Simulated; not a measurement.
Theory: DFT PBE, scalar-relativistic, plane waves, PAW. All cells share a 420 eV cutoff and Γ-centred k meshes spaced at most about 0.3 Å⁻¹ (about 0.25 or finer for metals, 2π included). No spin polarisation.

Temperature and zero-point effects are left out.

Two relaxed structures of WCl2:

A.

```
W Cl
1.0
    -1.47055    1.51352    7.86583
     1.47055   -1.51352    7.86583
     1.47055    1.51352   -7.86583
W Cl
1 2
Direct
  0.00000 0.00000 0.00000
  0.61914 0.11914 0.50000
  0.38086 0.88086 0.50000
```

B.

```
W Cl
1.0
     7.93995   -5.80346    0.00000
     7.93995    5.80346    0.00000
     0.00000    0.00000   11.60741
W Cl
12 24
Direct
  0.11735 0.11735 0.00000
  0.88265 0.88265 0.00000
  0.38265 0.38265 0.50000
  0.61735 0.61735 0.50000
  0.57132 0.42867 0.35711
  0.42867 0.57132 0.64289
  0.92868 0.07132 0.85711
  0.07132 0.92868 0.14289
  0.85710 0.14290 0.07131
  0.14290 0.85710 0.92869
  0.64290 0.35710 0.57131
  0.35710 0.64290 0.42869
  0.26806 0.26806 0.00000
  0.73194 0.73194 0.00000
  0.23194 0.23194 0.50000
  0.76806 0.76806 0.50000
  0.04190 0.17993 0.20547
  0.95810 0.82007 0.79453
  0.45810 0.32007 0.70547
  0.32007 0.45810 0.29453
  0.54190 0.67993 0.29453
  0.67993 0.54190 0.70547
  0.17993 0.04190 0.79453
  0.82007 0.95810 0.20547
  0.65609 0.34391 0.15610
  0.34391 0.65609 0.84390
  0.84391 0.15610 0.65610
  0.15610 0.84391 0.34390
  0.09453 0.68361 0.06901
  0.90547 0.31639 0.93099
  0.40547 0.81639 0.56901
  0.81639 0.40547 0.43099
  0.59453 0.18361 0.43099
  0.18361 0.59453 0.56901
  0.68361 0.09453 0.93099
  0.31639 0.90547 0.06901
```

Problem. Which would you expect to be lower, and how large is the difference?

Solution. B is lower, by 0.58 eV/atom. A has space group Immm (No. 71), 23.3 Å³/atom and no gap on its mesh; B has space group Cmce (No. 64), 29.7 Å³/atom and a gap of 2.85 eV. Counting Cl atoms around W (those within 1.25 times the shortest such distance or 1.15 times the sum of covalent radii), A has W 4 and B has W 5. Origin: A, invented; B, reached from a Materials Project cell.

Weakly bound directions are ill-defined at this level, which has no dispersion term (Immm, Cmce), and this can change margins and order among such cells. These runs have no spin–orbit coupling, which can matter for W. Kohn–Sham gaps at this level usually fall short of measured ones. Cells relaxed within their symmetry can be saddle points.
